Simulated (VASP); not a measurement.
# In2O3 (R-3c) in VASP: notebook

Runs on In2O3. Level: LDA. Tasks: single point.

All numbers are computed with VASP 6.6.1; they aren't measurements. Logs are shortened: lines on timing, memory, paths and dates and some standing lists are left out, and cuts for length are marked.

## (1) The crystal as given

The structure is trigonal, space group R-3c (No. 167). Conventional cell: a = 5.487 Å, b = 5.487 Å, c = 14.510 Å, α = 90.00°, β = 90.00°, γ = 120.00°. In (site symmetry 3) has 6 O at 2.12 to 2.26 Å as nearest neighbours. Around O (site symmetry 2) lie 4 In at 2.12 to 2.26 Å.

## (2) Single point, LDA

INCAR reads:

```
ADDGRID = False
ALGO = Normal
EDIFF = 1E-6
ENCUT = 450
ISIF = 2
ISMEAR = 0
LASPH = True
LCHARG = False
LREAL = False
LWAVE = False
NELM = 100
PREC = Accurate
SIGMA = 0.05
```

KPOINTS reads:

```
k-points
0
Gamma
  4 4 4
```

POSCAR reads:

```
In2O3
1.0
    2.7435000000      1.5839604635      4.8366666667
   -2.7435000000      1.5839604635      4.8366666667
    0.0000000000     -3.1679209270      4.8366666667
In O
4 6
Direct
    0.8573100000      0.8573100000      0.8573100000
    0.6426900000      0.6426900000      0.6426900000
    0.1426900000      0.1426900000      0.1426900000
    0.3573100000      0.3573100000      0.3573100000
    0.0480000000      0.7500000000      0.4520000000
    0.7500000000      0.4520000000      0.0480000000
    0.4520000000      0.0480000000      0.7500000000
    0.9520000000      0.2500000000      0.5480000000
    0.2500000000      0.5480000000      0.9520000000
    0.5480000000      0.9520000000      0.2500000000
```

Potentials or basis: VASP PAW LDA potentials, release 64 (In_d, O).

Run with:

```
> cat potpaw_LDA.64/In_d/POTCAR potpaw_LDA.64/O/POTCAR > POTCAR
> mpirun -np 1 vasp_std > vasp.out
```

OUTCAR:

```text
EDIFF = 1E-6
   ENCUT = 450
   ISIF = 2
   ISMEAR = 0
   LASPH = True
   LREAL = False
   NELM = 100
   PREC = Accurate

 Found     13 irreducible k-points:

 Following reciprocal coordinates:
            Coordinates               Weight
  0.000000  0.000000  0.000000      1.000000
  0.250000 -0.000000 -0.000000      6.000000
  0.500000 -0.000000 -0.000000      3.000000
  0.250000  0.250000 -0.000000      6.000000
  0.500000  0.250000  0.000000     12.000000
 -0.250000  0.250000  0.000000      6.000000
   k-points           NKPTS =     13   k-points in BZ     NKDIM =     13   number of bands    NBANDS=     52
   number of dos      NEDOS =    301   number of ions     NIONS =     10
   total plane-waves  NPLWV =  64000
   dimension x,y,z NGX =    40 NGY =   40 NGZ =   40
   dimension x,y,z NGXF=    80 NGYF=   80 NGZF=   80
   ions per type =               4   6
   NGX,Y,Z   is equivalent  to a cutoff of  11.50, 11.50, 11.50 a.u.
   NGXF,Y,Z  is equivalent  to a cutoff of  23.00, 23.00, 23.00 a.u.
 SYSTEM =  unknown system
   PREC   = accura    normal or accurate (medium, high low for compatibility)
   ISTART =      0    job   : 0-new  1-cont  2-samecut
   ICHARG =      2    charge: 1-file 2-atom 10-const
   ISPIN  =      1    spin polarized calculation?
   LNONCOLLINEAR =      F non collinear calculations
   LSORBIT =      F    spin-orbit coupling
   LASPH  =      T    aspherical Exc in radial PAW
   ENCUT  =  450.0 eV  33.07 Ry    5.75 a.u.  10.00 10.00 10.00*2*pi/ulx,y,z
   NELM   =    100;   NELMIN=  2; NELMDL= -5     # of ELM steps
   EDIFF  = 0.1E-05   stopping-criterion for ELM
   LREAL  =      F    real-space projection
   EDIFFG = 0.1E-04   stopping-criterion for IOM
   NSW    =      0    number of steps for IOM
   IBRION =     -1    ionic relax: 0-MD 1-quasi-New 2-CG
   NFREE  =      0    steps in history (QN), initial steepest desc. (CG)
   ISIF   =      2    stress and relaxation
   ISYM   =      2    0-nonsym 1-usesym 2-fastsym
   POTIM  = 0.5000    time-step for ionic-motion
   TEBEG  =    0.0;   TEEND  =   0.0 temperature during run
   PSTRESS=    0.0 pullay stress
   NELECT =      88.0000    total number of electrons
   NUPDOWN=      -1.0000    fix difference up-down
   EMIN   =  10.00;   EMAX   =-10.00  energy-range for DOS
   EFERMI =   0.00;   METHOD = LEGACY
   ISMEAR =     0;   SIGMA  =   0.05  broadening in eV -4-tet -1-fermi 0-gaus
   EFERMI_NEDOS =   21; number of points for ismear=-14 and -15
   IALGO  =     38    algorithm
   IMIX   =      4    mixing-type and parameters
     AMIX     =   0.40;   BMIX     =  1.00
     AMIX_MAG =   1.60;   BMIX_MAG =  1.00
  volume/ion in A,a.u.               =      12.61        85.10
  Fermi-wavevector in a.u.,A,eV,Ry     =   1.452068  2.744010 28.687886  2.108500
  Thomas-Fermi vector in A             =   2.569492
   LORBIT       =      0    0 simple, 1 ext, 2 COOP (PROOUT), +10 PAW based schemes
   GGA     = CA    functional components
   LHFCALC =     F    Hartree Fock is set to
   AEXX    =    0.0000 exact exchange contribution
   IVDW    =     0    specifies the selected vdW correction
   LEPSILON=     F    determine dielectric tensor
   LRPA    =     F    only Hartree local field effects (RPA)
 non-spin polarized calculation
 Gauss-broadening in eV      SIGMA  =   0.05
  energy-cutoff  :      450.00
  volume of cell :      126.11
 maximum number of plane-waves:      2756
   NGX = 19   NGY = 19   NGZ = 19

 number of electron      87.9999962 magnetization

 Free energy of the ion-electron system (eV)
  ---------------------------------------------------
  ext. energy  EPLUGINS =         0.00000000
  ---------------------------------------------------
  free energy    TOTEN  =       -63.66857834 eV

  energy without entropy =      -63.66857834  energy(sigma->0) =      -63.66857834

 E-fermi :   5.5448     XC(G=0): -11.7568

 val. band max:        5.2946726158   @ k =   0.2500  -0.0000  -0.0000
 cond. band min:       6.5039717042   @ k =   0.0000   0.0000   0.0000
 fundamental gap:      1.2092990884
 Fermi energy:         5.5448165952

 k-point     1 :       0.0000    0.0000    0.0000
  band No.  band energies     occupation
      1     -12.1159      2.00000
      2     -11.1959      2.00000
      3     -11.1959      2.00000
      4     -10.9516      2.00000
      5     -10.9516      2.00000
      6     -10.8457      2.00000
[... 44 lines left out ...]
     51      14.3431      0.00000
     52      14.6149      0.00000

 k-point     2 :       0.2500   -0.0000   -0.0000
  band No.  band energies     occupation
      1     -11.9377      2.00000
      2     -11.1729      2.00000
      3     -11.1585      2.00000
      4     -11.1040      2.00000
      5     -10.9920      2.00000
      6     -10.9165      2.00000
[... 44 lines left out ...]
     51      14.6036      0.00000
     52      15.0303      0.00000

 k-point     3 :       0.5000   -0.0000   -0.0000
  band No.  band energies     occupation
      1     -11.5143      2.00000
      2     -11.5143      2.00000
      3     -11.0926      2.00000
      4     -11.0926      2.00000
      5     -11.0458      2.00000
      6     -11.0458      2.00000
[... 44 lines left out ...]
     51      14.2986      0.00000
     52      14.2986      0.00000

 k-point     4 :       0.2500    0.2500   -0.0000
  band No.  band energies     occupation
      1     -11.9032      2.00000
      2     -11.2526      2.00000
      3     -11.1116      2.00000
      4     -11.1103      2.00000
      5     -10.9736      2.00000
      6     -10.9149      2.00000
[... 44 lines left out ...]
     51      14.0814      0.00000
     52      15.2775      0.00000

 k-point     5 :       0.5000    0.2500    0.0000
  band No.  band energies     occupation
      1     -11.6310      2.00000
      2     -11.3833      2.00000
      3     -11.1820      2.00000
      4     -11.0940      2.00000
      5     -11.0489      2.00000
      6     -10.9181      2.00000
[... 44 lines left out ...]
     51      14.0074      0.00000
     52      15.0463      0.00000

 k-point     6 :      -0.2500    0.2500    0.0000
  band No.  band energies     occupation
      1     -11.6976      2.00000
      2     -11.3246      2.00000
      3     -11.2043      2.00000
      4     -11.0675      2.00000
      5     -10.9906      2.00000
      6     -10.9897      2.00000
[... 44 lines left out ...]
     51      14.5051      0.00000
     52      14.8395      0.00000

 [... further k-points ...]

------------------------ aborting loop because EDIFF is reached ----------------------------------------

  FORCE on cell =-STRESS in cart. coord.  units (eV):
  Direction    XX          YY          ZZ          XY          YZ          ZX
  --------------------------------------------------------------------------------------
  -------------------------------------------------------------------------------------
  Total       -2.6326092     -2.6326092     -3.0613453      0.0000000      0.0000000      0.0000000
  in kB      -33.4464686    -33.4464686    -38.8934257      0.0000000      0.0000000      0.0000000
  external PRESSURE =     -35.2621210 kB  Pullay stress =       0.0000000 kB

 VOLUME and BASIS-vectors are now :
 -----------------------------------------------------------------------------
  energy-cutoff  :      450.00
  volume of cell :      126.11
      direct lattice vectors                 reciprocal lattice vectors
     2.743500000  1.583960463  4.836666667     0.182248952  0.105221482  0.068917988
    -2.743500000  1.583960463  4.836666667    -0.182248952  0.105221482  0.068917988
     0.000000000 -3.167920927  4.836666667     0.000000000 -0.210442963  0.068917988

 POSITION                                       TOTAL-FORCE (eV/Angst)
 -----------------------------------------------------------------------------------
      0.00000      0.00000     12.43957         0.000000     -0.000000     -0.103171
      0.00000      0.00000      9.32543         0.000000     -0.000000      0.103171
      0.00000      0.00000      2.07043         0.000000     -0.000000      0.103171
      0.00000      0.00000      5.18457         0.000000     -0.000000     -0.103171
     -1.92594     -0.16790      6.04583        -0.087906     -0.152257      0.000000
      0.81756      1.75186      6.04583        -0.087906      0.152257      0.000000
      1.10837     -1.58396      6.04583         0.175811     -0.000000      0.000000
      1.92594      0.16790      8.46417         0.087906      0.152257      0.000000
     -0.81756     -1.75186      8.46417         0.087906     -0.152257      0.000000
     -1.10837      1.58396      8.46417        -0.175811     -0.000000      0.000000
 -----------------------------------------------------------------------------------
    total drift:                               -0.000000     -0.000000      0.000000

  FREE ENERGIE OF THE ION-ELECTRON SYSTEM (eV)
  ---------------------------------------------------
  free  energy   TOTEN  =       -63.6685783403 eV

  energy  without entropy=      -63.6685783403  energy(sigma->0) =      -63.66857834
```

Run time: 70 s. Hardware: 1 thread of Intel Xeon Platinum 8559C (Emerald Rapids), shared host; peak memory 0.22 GiB.

These settings aren't checked as converged: the numbers below hold their error.

What came out:

```yaml
Free_energy: -63.6686 eV
Largest_force: 0.176 eV/Å
Band_gap_on_the_k_mesh: 1.21 eV, indirect (least direct gap 1.25 eV)
```

Caveat: the cutoff is under 1.25 times the usual one of these potentials, so pressure, stress and relaxed cells hold a basis-set (Pulay) error; spin-orbit coupling is left out, which moves the levels of the heavy elements.

## (3) Single point, LDA

INCAR reads:

```
ADDGRID = False
ALGO = Normal
EDIFF = 1E-7
ENCUT = 450
ISIF = 2
ISMEAR = 0
LASPH = False
LCHARG = False
LREAL = False
LWAVE = False
NELM = 100
PREC = Accurate
SIGMA = 0.05
```

KPOINTS is that of step 2.

POSCAR is that of step 2.

Potentials or basis: VASP PAW LDA potentials, release 64 (In_d, O).

Run with:

```
> cat potpaw_LDA.64/In_d/POTCAR potpaw_LDA.64/O/POTCAR > POTCAR
> mpirun -np 1 vasp_std > vasp.out
```

Run time: 63 s. Hardware: 1 thread of Intel Xeon Platinum 8559C (Emerald Rapids), shared host; peak memory 0.21 GiB.

These settings aren't checked as converged: the numbers below hold their error.

What came out:

```yaml
Free_energy: -63.6686 eV
Largest_force: 0.176 eV/Å
Band_gap_on_the_k_mesh: 1.21 eV, indirect (least direct gap 1.25 eV)
```

Caveat: the cutoff is under 1.25 times the usual one of these potentials, so pressure, stress and relaxed cells hold a basis-set (Pulay) error; spin-orbit coupling is left out, which moves the levels of the heavy elements.

## (4) Single point, LDA

Changes to INCAR since step 3:

```diff
@@ -3,6 +3,6 @@
 EDIFF = 1E-7
-ENCUT = 450
+ENCUT = 300
 ISIF = 2
 ISMEAR = 0
-LASPH = False
+LASPH = True
 LCHARG = False
```

KPOINTS reads:

```
k-points
0
Gamma
  5 5 5
```

POSCAR is that of step 3.

Potentials or basis: VASP PAW LDA potentials, release 64 (In_d, O).

Run with:

```
> cat potpaw_LDA.64/In_d/POTCAR potpaw_LDA.64/O/POTCAR > POTCAR
> mpirun -np 1 vasp_std > vasp.out
```

OUTCAR:

```text
EDIFF = 1E-7
   ENCUT = 300
   ISIF = 2
   ISMEAR = 0
   LASPH = True
   LREAL = False
   NELM = 100
   PREC = Accurate

 Found     19 irreducible k-points:

 Following reciprocal coordinates:
            Coordinates               Weight
  0.000000  0.000000  0.000000      1.000000
  0.200000 -0.000000 -0.000000      6.000000
  0.400000  0.000000 -0.000000      6.000000
  0.200000  0.200000 -0.000000      6.000000
  0.400000  0.200000 -0.000000     12.000000
 -0.400000  0.200000  0.000000     12.000000
   k-points           NKPTS =     19   k-points in BZ     NKDIM =     19   number of bands    NBANDS=     52
   number of dos      NEDOS =    301   number of ions     NIONS =     10
   total plane-waves  NPLWV =  46656
   dimension x,y,z NGX =    36 NGY =   36 NGZ =   36
   dimension x,y,z NGXF=    72 NGYF=   72 NGZF=   72
   ions per type =               4   6
   NGX,Y,Z   is equivalent  to a cutoff of  10.35, 10.35, 10.35 a.u.
   NGXF,Y,Z  is equivalent  to a cutoff of  20.70, 20.70, 20.70 a.u.
 SYSTEM =  unknown system
   PREC   = accura    normal or accurate (medium, high low for compatibility)
   ISTART =      0    job   : 0-new  1-cont  2-samecut
   ICHARG =      2    charge: 1-file 2-atom 10-const
   ISPIN  =      1    spin polarized calculation?
   LNONCOLLINEAR =      F non collinear calculations
   LSORBIT =      F    spin-orbit coupling
   LASPH  =      T    aspherical Exc in radial PAW
   ENCUT  =  300.0 eV  22.05 Ry    4.70 a.u.   8.17  8.17  8.17*2*pi/ulx,y,z
   NELM   =    100;   NELMIN=  2; NELMDL= -5     # of ELM steps
   EDIFF  = 0.1E-06   stopping-criterion for ELM
   LREAL  =      F    real-space projection
   EDIFFG = 0.1E-05   stopping-criterion for IOM
   NSW    =      0    number of steps for IOM
   IBRION =     -1    ionic relax: 0-MD 1-quasi-New 2-CG
   NFREE  =      0    steps in history (QN), initial steepest desc. (CG)
   ISIF   =      2    stress and relaxation
   ISYM   =      2    0-nonsym 1-usesym 2-fastsym
   POTIM  = 0.5000    time-step for ionic-motion
   TEBEG  =    0.0;   TEEND  =   0.0 temperature during run
   PSTRESS=    0.0 pullay stress
   NELECT =      88.0000    total number of electrons
   NUPDOWN=      -1.0000    fix difference up-down
[... 18 lines left out ...]
 non-spin polarized calculation
 Gauss-broadening in eV      SIGMA  =   0.05
  energy-cutoff  :      300.00
  volume of cell :      126.11
 maximum number of plane-waves:      1496
 NGX is ok and might be reduce to    36
   NGX = 17   NGY = 17   NGZ = 17

 number of electron      87.9999980 magnetization

 Free energy of the ion-electron system (eV)
  ---------------------------------------------------
  ext. energy  EPLUGINS =         0.00000000
  ---------------------------------------------------
  free energy    TOTEN  =       -64.51321905 eV

  energy without entropy =      -64.51321905  energy(sigma->0) =      -64.51321905

 E-fermi :   5.5157     XC(G=0): -11.7571

 val. band max:        5.2526864268   @ k =  -0.2000   0.2000   0.0000
 cond. band min:       6.4223349451   @ k =   0.0000   0.0000   0.0000
 fundamental gap:      1.1696485183
 Fermi energy:         5.5157441633

 k-point     1 :       0.0000    0.0000    0.0000
  band No.  band energies     occupation
      1     -12.2576      2.00000
      2     -11.3410      2.00000
      3     -11.3410      2.00000
      4     -11.1082      2.00000
      5     -11.1082      2.00000
      6     -11.0109      2.00000
[... 319 lines left out ...]
     51      14.3330      0.00000
     52      14.7281      0.00000

 [... further k-points ...]

------------------------ aborting loop because EDIFF is reached ----------------------------------------

  FORCE on cell =-STRESS in cart. coord.  units (eV):
  Direction    XX          YY          ZZ          XY          YZ          ZX
  --------------------------------------------------------------------------------------
  -------------------------------------------------------------------------------------
  Total      -29.9569507    -29.9569507    -30.4083768      0.0000000      0.0000000      0.0000000
  in kB     -380.5935972   -380.5935972   -386.3288232      0.0000000      0.0000000      0.0000000
  external PRESSURE =    -382.5053392 kB  Pullay stress =       0.0000000 kB

 VOLUME and BASIS-vectors are now :
 -----------------------------------------------------------------------------
  energy-cutoff  :      300.00
  volume of cell :      126.11
      direct lattice vectors                 reciprocal lattice vectors
     2.743500000  1.583960463  4.836666667     0.182248952  0.105221482  0.068917988
    -2.743500000  1.583960463  4.836666667    -0.182248952  0.105221482  0.068917988
     0.000000000 -3.167920927  4.836666667     0.000000000 -0.210442963  0.068917988

 POSITION                                       TOTAL-FORCE (eV/Angst)
 -----------------------------------------------------------------------------------
      0.00000      0.00000     12.43957         0.000000      0.000000     -0.079142
      0.00000      0.00000      9.32543         0.000000      0.000000      0.079142
      0.00000      0.00000      2.07043         0.000000      0.000000      0.079142
      0.00000      0.00000      5.18457         0.000000      0.000000     -0.079142
     -1.92594     -0.16790      6.04583        -0.050444     -0.087371     -0.000000
      0.81756      1.75186      6.04583        -0.050444      0.087371     -0.000000
      1.10837     -1.58396      6.04583         0.100888      0.000000     -0.000000
      1.92594      0.16790      8.46417         0.050444      0.087371     -0.000000
     -0.81756     -1.75186      8.46417         0.050444     -0.087371     -0.000000
     -1.10837      1.58396      8.46417        -0.100888      0.000000     -0.000000
 -----------------------------------------------------------------------------------
    total drift:                                0.000000     -0.000000      0.000000

  FREE ENERGIE OF THE ION-ELECTRON SYSTEM (eV)
  ---------------------------------------------------
  free  energy   TOTEN  =       -64.5132190459 eV

  energy  without entropy=      -64.5132190459  energy(sigma->0) =      -64.51321905
```

OSZICAR:

```text
N       E                     dE             d eps       ncg     rms          rms(c)
DAV:   1     0.100702595362E+04    0.10070E+04   -0.30322E+04  2000   0.170E+03
DAV:   2     0.103762350419E+03   -0.90326E+03   -0.87595E+03  2136   0.500E+02
DAV:   3    -0.619400790216E+02   -0.16570E+03   -0.16304E+03  2236   0.230E+02
DAV:   4    -0.722468695989E+02   -0.10307E+02   -0.10228E+02  2672   0.620E+01
DAV:   5    -0.724475051719E+02   -0.20064E+00   -0.20024E+00  2496   0.820E+00    0.209E+01
DAV:   6    -0.648616603881E+02    0.75858E+01   -0.28283E+01  3016   0.539E+01    0.173E+01
DAV:   7    -0.647161584919E+02    0.14550E+00   -0.24186E+00  2272   0.824E+00    0.476E+00
DAV:   8    -0.645678200667E+02    0.14834E+00   -0.21217E-01  2856   0.298E+00    0.218E+00
DAV:   9    -0.645139145739E+02    0.53905E-01   -0.49260E-02  3136   0.261E+00    0.372E-01
DAV:  10    -0.645131152115E+02    0.79936E-03   -0.10188E-02  2784   0.930E-01    0.294E-01
DAV:  11    -0.645132169450E+02   -0.10173E-03   -0.73253E-04  2520   0.170E-01    0.573E-02
DAV:  12    -0.645132226904E+02   -0.57454E-05   -0.10096E-04  3120   0.704E-02    0.233E-02
DAV:  13    -0.645132189639E+02    0.37265E-05   -0.19301E-05  2768   0.457E-02    0.884E-03
DAV:  14    -0.645132190495E+02   -0.85578E-07   -0.12039E-06  2272   0.607E-03    0.383E-03
DAV:  15    -0.645132190459E+02    0.35870E-08   -0.42192E-08  1344   0.158E-03
   1 F= -.64513219E+02 E0= -.64513219E+02  d E =-.131138E-14
```

Wall time 55 s (1 thread of Intel Xeon Platinum 8559C (Emerald Rapids), shared host); peak memory 0.18 GiB.

The run converged, but a check on its numbers failed (symmetry, net force, bounds or a known fault of this set-up), so they aren't taken as properties of the crystal.

Caveat: the cutoff lies under the usual one of these potentials, so the numbers hold a large basis-set error; the pressure on the cell as given is tens of GPa; spin-orbit coupling is left out, which moves the levels of the heavy elements; an odd mesh through Γ misses points on the zone boundary, where band edges often lie.
